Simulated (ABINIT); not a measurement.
# GaAs (Pmm2) in ABINIT: settings compared

One crystal, GaAs, is run at these levels: PBE, LDA; tasks: single point.

All numbers are computed with ABINIT 10.8.3 (patched build); they aren't measurements. Logs are shortened: lines on timing, memory, paths and dates and some standing lists are left out, and cuts for length are marked. The log counts tension as positive stress, the text compression.

**1. Starting point**

Symmetry: Pmm2, No. 25, orthorhombic system. Conventional cell: a = 2.675 Å, b = 5.269 Å, c = 2.822 Å, α = 90.00°, β = 90.00°, γ = 90.00°. As (site symmetry mm2) is surrounded by 4 As at 2.68 to 2.82 Å and 2 Ga at 2.82 Å. Ga (site symmetry mm2) has 4 Ga at 2.68 to 2.82 Å and 2 As at 2.82 Å as nearest neighbours.

Measurements of this composition are mostly on another form, of space group No. 216.

**2. Single point, PBE**

Input file run.abi:

```
pp_dirpath "./"
pseudos "As.GGA_PBE-JTH.xml, Ga.GGA_PBE-JTH.xml"

acell 5.0551364361 9.9578702397 5.3329960963
rprim
     1.0000000000     0.0000000000     0.0000000000
     0.0000000000     1.0000000000     0.0000000000
     0.0000000000     0.0000000000     1.0000000000
ntypat 2
znucl 33 31
natom 2
typat 1 2
xred
     0.0000000000     0.0000000000     0.0006130000
     0.0000000000     0.5000000000     0.6493870000
chkprim 0
chksymtnons 0
tolsym 1.0e-6

ecut 544.227725 eV
pawecutdg 40.0
pawxcdev 0

kptopt 1
ngkpt 10 5 9
nshiftk 1
shiftk 0.0 0.0 0.0

ixc 11

nband 18
occopt 3
tsmear 0.05 eV

nstep 100
tolvrs 1.0e-9

iomode 3
prtwf 0
prtden 0
prteig 0
prtebands 0
enunit 2
```

Potentials or basis: JTH PAW PBE v2.0.

On the command line:

```
abinit run.abi > log 2>&1
```

run.abo:

```text
.Version 10.8.3 of ABINIT
 Symmetries : space group Pm m 2 (# 25); Bravais oP (primitive ortho.)
================================================================================
 Values of the parameters that define the memory need of the present run
     intxc =       0    ionmov =       0      iscf =      17    lmnmax =      18
     lnmax =       6     mgfft =      45  mpssoang =       3    mqgrid =    3001
     natom =       2  nloc_mem =       2    nspden =       1   nspinor =       1
    nsppol =       1      nsym =       4    n1xccc =       1    ntypat =       2
    occopt =       3   xclevel =       2
       mpw =        1162          nfft =       25920          nkpt =          90
 PAW method is used; the additional fine FFT grid is defined by:
   mgfftf=        60    nfftf =     57600
================================================================================
================================================================================

--------------------------------------------------------------------------------
------------- Echo of variables that govern the present computation ------------
--------------------------------------------------------------------------------
 -outvars: echo values of preprocessed input variables --------
            acell      5.0551364361E+00  9.9578702397E+00  5.3329960963E+00 Bohr
              amu      7.49215900E+01  6.97230000E+01
          chkprim           0
      chksymtnons           0
             ecut      2.00000000E+01 Hartree
           enunit           2
                       outvar_i_n : Printing only first  50 k-points.
              ixc          11
                       outvar_i_n : Printing only first  50 k-points.
         kptrlatt       10    0    0      0    5    0      0    0    9
          kptrlen      4.79969649E+01
            natom           2
            nband          18
            ngfft          24      45      24
          ngfftdg          30      60      32
             nkpt          90
            nstep         100
             nsym           4
           ntypat           2
                       prtocc : prtvol=0, do not print more k-points.
           occopt           3
        pawecutdg      4.00000000E+01 Hartree
         pawxcdev           0
           prtden           0
        prtebands           0
           prteig           0
            prtwf           0
          spgroup          25
           tolsym      1.00000000E-06
           tolvrs      1.00000000E-09
           tsmear      1.83746611E-03 Hartree
            typat      1  2
           useylm           1
                       outvars : Printing only first  50 k-points.
           xangst      0.0000000000E+00  0.0000000000E+00  1.7299472988E-03
                       0.0000000000E+00  2.6347389982E+00  1.8326350515E+00
            xcart      0.0000000000E+00  0.0000000000E+00  3.2691266070E-03
                       0.0000000000E+00  4.9789351199E+00  3.4631783360E+00
             xred      0.0000000000E+00  0.0000000000E+00  6.1300000000E-04
                       0.0000000000E+00  5.0000000000E-01  6.4938700000E-01
            znucl       33.00000   31.00000

================================================================================

 chkinp: Checking input parameters for consistency.

================================================================================
== DATASET  1 ==================================================================

--- !DatasetInfo
iteration_state: {dtset: 1, }
dimensions: {natom: 2, nkpt: 90, mband: 18, nsppol: 1, nspinor: 1, nspden: 1, mpw: 1162, }
cutoff_energies: {ecut:  20.0, pawecutdg:  40.0, }
electrons: {nelect:   2.80000000E+01, charge:   0.00000000E+00, occopt:   3.00000000E+00, tsmear:   1.83746611E-03, }
meta: {optdriver: 0, ionmov: 0, optcell: 0, iscf: 17, paral_kgb: 0, }
...

 Exchange-correlation functional for the present dataset will be:
  GGA: Perdew-Burke-Ernzerhof functional - ixc=11
  J.P.Perdew, K.Burke, M.Ernzerhof, PRL 77, 3865 (1996)

 Real(R)+Recip(G) space primitive vectors, cartesian coordinates (Bohr,Bohr^-1):
 R(1)=  5.0551364  0.0000000  0.0000000  G(1)=  0.1978186  0.0000000  0.0000000
 R(2)=  0.0000000  9.9578702  0.0000000  G(2)=  0.0000000  0.1004231  0.0000000
 R(3)=  0.0000000  0.0000000  5.3329961  G(3)=  0.0000000  0.0000000  0.1875119
 Unit cell volume ucvol=  2.6845445E+02 bohr^3
 Angles (23,13,12)=  9.00000000E+01  9.00000000E+01  9.00000000E+01 degrees

 Coarse grid specifications (used for wave-functions):

 getcut: wavevector=  0.0000  0.0000  0.0000  ngfft=  24  45  24
         ecut(hartree)=     20.000   => boxcut(ratio)=   2.19486

 Fine grid specifications (used for densities):

 getcut: wavevector=  0.0000  0.0000  0.0000  ngfft=  30  60  32
         ecut(hartree)=     40.000   => boxcut(ratio)=   2.08446

--- Pseudopotential description ------------------------------------------------
- pspini: atom type   1  psp file is ./As.GGA_PBE-JTH.xml
 Pseudopotential format is: paw10
 basis_size (lnmax)=  6 (lmn_size= 18), orbitals=   0   0   1   1   2   2
 Spheres core radius: rc_sph= 2.10391912
 Shapefunction is BESSEL type: shapef(r,l)=aa(1,l)*jl(q(1,l)*r)+aa(2,l)*jl(q(2,l)*r)
 Radius for shape functions =  1.70360438
 Compensation charge density is not taken into account in XC energy/potential

- pspini: atom type   2  psp file is ./Ga.GGA_PBE-JTH.xml
 Pseudopotential format is: paw10
 basis_size (lnmax)=  6 (lmn_size= 18), orbitals=   0   0   1   1   2   2
 Spheres core radius: rc_sph= 2.10359248
 Shapefunction is BESSEL type: shapef(r,l)=aa(1,l)*jl(q(1,l)*r)+aa(2,l)*jl(q(2,l)*r)
 Radius for shape functions =  1.80829011
 Compensation charge density is not taken into account in XC energy/potential

   1.31748582E+03                                ecore*ucvol(ha*bohr**3)
--------------------------------------------------------------------------------

[... 7 lines left out ...]

     iter   Etot(hartree)      deltaE(h)  residm     nres2
 ETOT  1  -191.63859261327    -1.916E+02 5.478E+01 1.255E+00
 ETOT  2  -192.94347166996    -1.305E+00 1.704E-02 4.569E-01
 ETOT  3  -192.94109040632     2.381E-03 1.315E-02 1.044E-01
 ETOT  4  -192.94054964098     5.408E-04 6.545E-03 7.314E-03
 ETOT  5  -192.94053379780     1.584E-05 6.175E-04 5.072E-04
 ETOT  6  -192.94053641822    -2.620E-06 4.934E-04 4.706E-05
 ETOT  7  -192.94053621903     1.992E-07 6.785E-05 7.445E-06
 ETOT  8  -192.94053623441    -1.538E-08 7.688E-05 5.032E-07
 ETOT  9  -192.94053624088    -6.470E-09 4.825E-05 2.499E-08
 ETOT 10  -192.94053624115    -2.743E-10 6.300E-05 1.985E-09
 ETOT 11  -192.94053624120    -4.789E-11 3.668E-05 1.483E-10

 At SCF step   11       nres2   =  1.48E-10 < tolvrs=  1.00E-09 =>converged.

 Cartesian components of stress tensor (hartree/bohr^3)
  sigma(1 1)=  4.82769278E-05  sigma(3 2)=  0.00000000E+00
  sigma(2 2)= -2.46976360E-05  sigma(3 1)=  0.00000000E+00
  sigma(3 3)= -2.15819380E-05  sigma(2 1)=  0.00000000E+00

--- !ResultsGS
iteration_state: {dtset: 1, }
comment   : Summary of ground state results
lattice_vectors:
- [  5.0551364,   0.0000000,   0.0000000, ]
- [  0.0000000,   9.9578702,   0.0000000, ]
- [  0.0000000,   0.0000000,   5.3329961, ]
lattice_lengths: [   5.05514,    9.95787,    5.33300, ]
lattice_angles: [ 90.000,  90.000,  90.000, ] # degrees, (23, 13, 12)
lattice_volume:   2.6845445E+02
convergence: {deltae: -4.789E-11, res2:  1.483E-10, residm:  3.668E-05, diffor: null, }
etotal    :  -1.92940536E+02
entropy   :   0.00000000E+00
fermie    :   2.16766521E-01
cartesian_stress_tensor: # hartree/bohr^3
- [  4.82769278E-05,   0.00000000E+00,   0.00000000E+00, ]
- [  0.00000000E+00,  -2.46976360E-05,   0.00000000E+00, ]
- [  0.00000000E+00,   0.00000000E+00,  -2.15819380E-05, ]
pressure_GPa:  -1.9588E-02
xred      :
- [  0.0000E+00,   0.0000E+00,   6.1300E-04, As]
- [  0.0000E+00,   5.0000E-01,   6.4939E-01, Ga]
cartesian_forces: # hartree/bohr
- [ -0.00000000E+00,  -0.00000000E+00,  -1.18289597E-03, ]
- [ -0.00000000E+00,  -0.00000000E+00,   1.18289597E-03, ]
force_length_stats: {min:   1.18289597E-03, max:   1.18289597E-03, mean:   1.18289597E-03, }
...

 Integrated electronic density in atomic spheres:
 ------------------------------------------------
 Atom  Sphere_radius  Integrated_density
    1        2.10392         12.54146037
    2        2.10359         10.98793613

================================================================================

 ----iterations are completed or convergence reached----

 Mean square residual over all n,k,spin=   31.644E-09; max=  36.682E-06
 reduced coordinates (array xred) for    2 atoms
       0.000000000000      0.000000000000      0.000613000000
       0.000000000000      0.500000000000      0.649387000000
 rms dE/dt=  3.6423E-03; max dE/dt=  6.3625E-03; dE/dt below (all hartree)
    1       0.000000000000      0.000000000000      0.006362523505
    2       0.000000000000      0.000000000000     -0.006254235653

 cartesian coordinates (angstrom) at end:
    1      0.00000000000000     0.00000000000000     0.00172994729882
    2      0.00000000000000     2.63473899820178     1.83263505145452

 cartesian forces (hartree/bohr) at end:
    1     -0.00000000000000    -0.00000000000000    -0.00118289596786
    2     -0.00000000000000    -0.00000000000000     0.00118289596786
 frms,max,avg= 6.8294531E-04 1.1828960E-03   0.000E+00  0.000E+00 -1.015E-05 h/b

 cartesian forces (eV/Angstrom) at end:
    1     -0.00000000000000    -0.00000000000000    -0.06082695631815
    2     -0.00000000000000    -0.00000000000000     0.06082695631815
 frms,max,avg= 3.5118460E-02 6.0826956E-02   0.000E+00  0.000E+00 -5.221E-04 e/A
 length scales=  5.055136436100  9.957870239700  5.332996096300 bohr
              =  2.675062998175  5.269477996404  2.822099998082 angstroms
 Fermi (or HOMO) energy (hartree) =   0.21677   Average Vxc (hartree)=  -0.36663
 Eigenvalues (hartree) for nkpt=  90  k points:
 kpt#   1, nband= 18, wtk=  0.00222, kpt=  0.0000  0.0000  0.0000 (reduced coord)
  -1.10287   -1.09972   -1.09960   -1.09904   -1.09855   -0.33794   -0.33376   -0.32468
  -0.32220   -0.32035   -0.28577   -0.06491    0.01682    0.35828    0.42305    0.47414
   0.50419    0.58702
      occupation numbers for kpt#   1
   2.00000    2.00000    2.00000    2.00000    2.00000    2.00000    2.00000    2.00000
   2.00000    2.00000    2.00000    2.00000    2.00000    0.00000    0.00000    0.00000
   0.00000    0.00000
 prteigrs : prtvol=0 or 1, do not print more k-points.

 Fermi (or HOMO) energy (eV) =   5.89852   Average Vxc (eV)=  -9.97657
 Eigenvalues (   eV  ) for nkpt=  90  k points:
 kpt#   1, nband= 18, wtk=  0.00222, kpt=  0.0000  0.0000  0.0000 (reduced coord)
 -30.01069  -29.92487  -29.92173  -29.90627  -29.89316   -9.19578   -9.08197   -8.83495
  -8.76755   -8.71726   -7.77631   -1.76638    0.45774    9.74929   11.51173   12.90214
  13.71982   15.97366
 prteigrs : prtvol=0 or 1, do not print more k-points.

--- !EnergyTerms
iteration_state     : {dtset: 1, }
comment             : Components of total free energy in Hartree
kinetic             :  8.75242839535025E+00
hartree             :  5.33405901741837E+01
xc                  : -3.73129830438235E+00
Ewald energy        : -1.09408505030188E+02
psp_core            :  4.90766984733766E+00
local_psp           : -1.44922561501901E+02
PAW spherical_terms : -1.87856961756368E+00
internal            : -1.92940246037164E+02
'-kT*entropy'       : -2.90809670424520E-04
total_energy        : -1.92940536846834E+02
total_energy_eV     : -5.25017947064613E+03
...

--- !EnergyTermsDC
iteration_state     : {dtset: 1, }
comment             : '"Double-counting" decomposition of free energy'
band_energy         : -1.41105340905252E+01
Ewald energy        : -1.09408505030188E+02
psp_core            :  4.90766984733766E+00
xc_dc               : -5.22933411911292E+01
PAW spherical_terms : -2.20355349670253E+01
internal            : -1.92940245431530E+02
'-kT*entropy'       : -2.90809670424520E-04
total_energy_dc     : -1.92940536241201E+02
total_energy_dc_eV  : -5.25017945416600E+03
...

--- !EnergyTermsWithPAWCore
iteration_state     : {dtset: 1, }
comment             : 'Components of total free energy, including PAW core contributions'
Total energy        : -4.20501501443603E+03
Total energy DC     : -4.20501501383040E+03
Total energy (eV)   : -1.14424287727968E+05
Total energy DC (eV): -1.14424287711488E+05
...

 Cartesian components of stress tensor (hartree/bohr^3)
  sigma(1 1)=  4.82769278E-05  sigma(3 2)=  0.00000000E+00
  sigma(2 2)= -2.46976360E-05  sigma(3 1)=  0.00000000E+00
  sigma(3 3)= -2.15819380E-05  sigma(2 1)=  0.00000000E+00

-Cartesian components of stress tensor (GPa)         [Pressure= -1.9588E-02 GPa]
- sigma(1 1)=  1.42035625E+00  sigma(3 2)=  0.00000000E+00
- sigma(2 2)= -7.26629537E-01  sigma(3 1)=  0.00000000E+00
- sigma(3 3)= -6.34962539E-01  sigma(2 1)=  0.00000000E+00

== END DATASET(S) ==============================================================
================================================================================

 -outvars: echo values of variables after computation  --------
            acell      5.0551364361E+00  9.9578702397E+00  5.3329960963E+00 Bohr
           etotal     -1.9294053624E+02
            fcart     -0.0000000000E+00 -0.0000000000E+00 -1.1828959679E-03
                      -0.0000000000E+00 -0.0000000000E+00  1.1828959679E-03
           strten      4.8276927813E-05 -2.4697635981E-05 -2.1581938041E-05
                       0.0000000000E+00  0.0000000000E+00  0.0000000000E+00
           xangst      0.0000000000E+00  0.0000000000E+00  1.7299472988E-03
                       0.0000000000E+00  2.6347389982E+00  1.8326350515E+00
             xred      0.0000000000E+00  0.0000000000E+00  6.1300000000E-04
                       0.0000000000E+00  5.0000000000E-01  6.4938700000E-01
 Calculation completed.
```

It took 61 s on 1 thread of Arm Neoverse V1, shared host; peak memory 0.14 GiB.

What came out:

* Free energy: -5250.1795 eV
* Pressure: 0.0 GPa
* Largest force: 0.061 eV/Å
* Band gap on the k mesh: none (metal or under the smearing width)
* Valence electrons inside the program's atomic spheres: As 12.54; Ga 10.99

Forces on the atoms (eV/Å):
```
As   0.000  0.000 -0.061
Ga   0.000  0.000  0.061
```

(Part 1 of 2 ends here.)
